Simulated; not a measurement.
A run of the program:

Contents of input.yaml:

```yaml
crystal:
  lattice:
    - [2.83, 0.0, 0.0]
    - [0.0, 2.83, 0.0]
    - [0.0, 0.0, 3.66]
  atoms:
    - { symbol: Pt, position: [0.5, 0.5, 0.5] }
    - { symbol: Mn, position: [0.0, 0.0, 0.0], spin: 4.0 }
hamiltonian:
  xc: lda
  pseudopotentials: { kind: paw }
magnetization:
  spin_polarized: true
kpoints:
  mp_grid: { grid: [9, 9, 7] }
  band_path:
    path:
      - [[0.0, 0.0, 0.0], [0.0, 0.5, 0.0], [0.5, 0.5, 0.0], [0.0, 0.0, 0.0], [0.0, 0.0, 0.5], [0.0, 0.5, 0.5], [0.5, 0.5, 0.5], [0.0, 0.0, 0.5]]
      - [[0.0, 0.5, 0.0], [0.0, 0.5, 0.5]]
      - [[0.5, 0.5, 0.0], [0.5, 0.5, 0.5]]
    npoints: 14
scf:
  occupations: { method: fermi_dirac, width: 0.05 }
  n_extra_bands: 6
output:
  forces: true
  stress: true
  eigenvalues: true
  fatbands: false
```

Potentials or basis: built-in PAW.

Launch:

```console
$ dft run input.yaml --threads 2 --pin off --max-ram 5632MiB --backend cpu --events-out ev --progress --plain --runs-dir out
```

Hardware: 2 threads of Intel(R) Xeon(R) 6975P-C (Granite Rapids), with other jobs on the host.

Task: Estimate the wall time of this run.

Result: Run time: 3 s on 2 threads of Intel(R) Xeon(R) 6975P-C (Granite Rapids), with other jobs on the host, peak memory 0.4 GiB. Counts: scf iterations 13, plane waves 545, k points 60, bands 23.
